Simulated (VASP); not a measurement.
Write the native input for VASP 6.6.1 that does the following.

- Task: single point
- Functional: PBE
- Potentials or basis: VASP PAW PBE potentials, release 64 (Ni, Fe)
- Cutoff: 900 eV
- k mesh: 19 × 19 × 13
- Occupations: gaussian, width 0.05 eV
- Spin: collinear spin, ferromagnetic start
- Starting moments: [1.0, 3.0] μB
- Further INCAR settings: ADDGRID = False; ALGO = Normal; EDIFF = 1e-08; NBANDS = 20

The structure of FeNi (Tetrataenite) lies in POSCAR:

```
FeNi
1.0
    2.5330000000      0.0000000000      0.0000000000
    0.0000000000      2.5330000000      0.0000000000
    0.0000000000      0.0000000000      3.5820000000
Ni Fe
1 1
Direct
    0.5000000000      0.5000000000      0.5000000000
    0.0000000000      0.0000000000      0.0000000000
```

The input as run:

INCAR

```
SYSTEM = FeNi
PREC = Accurate
ENCUT = 900
EDIFF = 1E-8
ISMEAR = 0
SIGMA = 0.05
LREAL = .False.
LASPH = .True.
NELM = 100
ALGO = Normal
ISIF = 2
LWAVE = .False.
LCHARG = .False.
ISPIN = 2
MAGMOM = 1 3
LORBIT = 11
LMAXMIX = 4
GGA = PE
NBANDS = 20
ADDGRID = .False.
```

KPOINTS

```
Automatic mesh
0
Gamma
  19 19 13
  0 0 0
```

Potentials or basis: VASP PAW PBE potentials, release 64 (Ni, Fe).

Run with:

```sh
$ cat potpaw_PBE.64/Ni/POTCAR potpaw_PBE.64/Fe/POTCAR > POTCAR
$ mpirun -np 1 vasp_std > vasp.out
```

Results of the run:

```json
{
 "Pressure": "-2.8 GPa",
 "Band gap on the k mesh": "none (metal or under the smearing width)",
 "Net moment": "3.28 μB per cell",
 "Site moments": "Ni +0.63; Fe +2.67 μB",
 "Valence electrons inside the program's atomic spheres": "Ni 9.32; Fe 7.13"
}
```

Run time: 6.6 min on 1 thread of Intel(R) Xeon(R) 6975P-C (Granite Rapids), with other jobs on the host, peak memory 0.69 GiB.
